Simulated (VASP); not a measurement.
Write the native input for VASP 6.6.1 that does the following.

| Property | Result |
| --- | --- |
| Task | relaxation of cell and atoms |
| Functional | PBE |
| Potentials or basis | VASP PAW PBE potentials, release 64 (Mg, Te) |
| Cutoff | 520 eV |
| k mesh | 7 × 7 × 4 |
| Occupations | gaussian, width 0.1 eV |
| Spin | no spin polarisation |
| Further INCAR settings | ALGO = Normal; EDIFF = 1e-06; IBRION = 2; EDIFFG = -0.01; NSW = 90; ISIF = 3 |

The structure of MgTe lies in POSCAR:

```
MgTe
1.0
    4.5200000000      0.0000000000      0.0000000000
   -2.2600000000      3.9144348300      0.0000000000
    0.0000000000      0.0000000000      7.3300000000
Mg Te
2 2
Direct
    0.3333333300      0.6666666700      0.0000000000
    0.6666666700      0.3333333300      0.5000000000
    0.3333333300      0.6666666700      0.3850000000
    0.6666666700      0.3333333300      0.8850000000
```

One way to write it, as run:

INCAR

```
SYSTEM = MgTe
ALGO = Normal
EDIFF = 1E-6
EDIFFG = -0.01
ENCUT = 520
GGA = PE
IBRION = 2
ISIF = 3
ISMEAR = 0
LASPH = .True.
LCHARG = .False.
LREAL = .False.
LWAVE = .False.
NELM = 120
NSW = 90
PREC = Accurate
SIGMA = 0.1
```

KPOINTS

```
k-points
0
Gamma
  7 7 4
  0 0 0
```

Potentials or basis: VASP PAW PBE potentials, release 64 (Mg, Te).

Launch:

```console
$ cat potpaw_PBE.64/Mg/POTCAR potpaw_PBE.64/Te/POTCAR > POTCAR
$ mpirun -np 1 vasp_std > vasp.out
```

Results of the run:

```yaml
Relaxed_volume: 34.49 Å³/atom
Relaxed_cell: a = 4.609 Å, b = 4.609 Å, c = 7.500 Å, α = 90.00°, β = 90.00°, γ = 120.00°
Space_group_after_relaxing_to_0.05_Å: P6_3mc (No. 186)
Energy_gained_by_relaxing: 17.9 meV/atom
Ionic_steps: 8
Pressure_after_relaxing: 0.0 GPa
Largest_force_after_relaxing: 0.008 eV/Å
Band_gap_on_the_k_mesh: 2.36 eV, direct
```

Caveat: spin-orbit coupling is left out, which moves the levels of the heavy elements.

Wall time 65 s on 1 thread of Intel(R) Xeon(R) 6975P-C (Granite Rapids) (shared host), peak memory 0.28 GiB.
